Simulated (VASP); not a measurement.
Runs of VASP 6.6.1 on CsI. The structure is cubic, space group Pm-3m (No. 221). Conventional cell: a = 4.567 Å, b = 4.567 Å, c = 4.567 Å, α = 90.00°, β = 90.00°, γ = 90.00°. Cs (site symmetry m-3m) has 8 I at 3.95 Å as nearest neighbours. I (site symmetry m-3m) is surrounded by 8 Cs at 3.95 Å. 

| task | level | potentials or basis | spin | cell | k mesh | cutoff (eV) | smearing | other keys | gap on the mesh (eV) | pressure (GPa) |
| --- | --- | --- | --- | --- | --- | --- | --- | --- | --- | --- |
| single point | r2SCAN+D3(BJ) | VASP PAW PBE potentials, release 54 (Cs_sv, I) | off | as given | 6 × 6 × 6 | 520 | fermi-dirac 0.1 eV | - | 4.60 | 0.0 |
| single point | PBEsol | VASP PAW PBE potentials, release 54 (Cs_sv, I) | off | as given | 6 × 6 × 6 | 520 | gaussian 0.1 eV | - | 3.70 | -0.4 |
| core levels | SCAN | VASP PAW PBE potentials, release 64 (Cs_sv, I) | SOC, no magnetisation | cell strained at random at fixed volume | 5 × 5 × 5 | 520 | gaussian 0.05 eV | - | - | 0.3 |
| relaxation of cell and atoms | SCAN+D3(BJ) | VASP PAW PBE potentials, release 64 (Cs_sv, I) | off | relaxed | 6 × 6 × 6 | 600 | fermi-dirac 0.02 eV | - | (a) | 0.0 |

Task: Fill in the values left out.

Result: (a) 4.54.

Caveats: the PAW data sets were made with another functional, which shifts forces and pressure a little; spin-orbit coupling is left out, which moves the levels of the heavy elements (some runs); the relaxation stopped at its first step, so nothing moved (some runs).

A k mesh can miss the band edges, and rows without SOC leave out spin-orbit coupling on Cs, I.

Cost: 4 timed runs behind this (inputs of 2 atoms) took 19 s to 17 min of wall time each, on one MPI rank of Intel Xeon 6975P-C (Granite Rapids). Among them: PBEsol single point, 19 s; SCAN+D3(BJ) cell relaxation, 82 s; r2SCAN+D3(BJ) single point, 1.7 min. Launch command of the longest: `mpirun -np 1 vasp_ncl > vasp.out`. Each time covers all that its run computed. The hosts were shared with other jobs, which can slow a run.
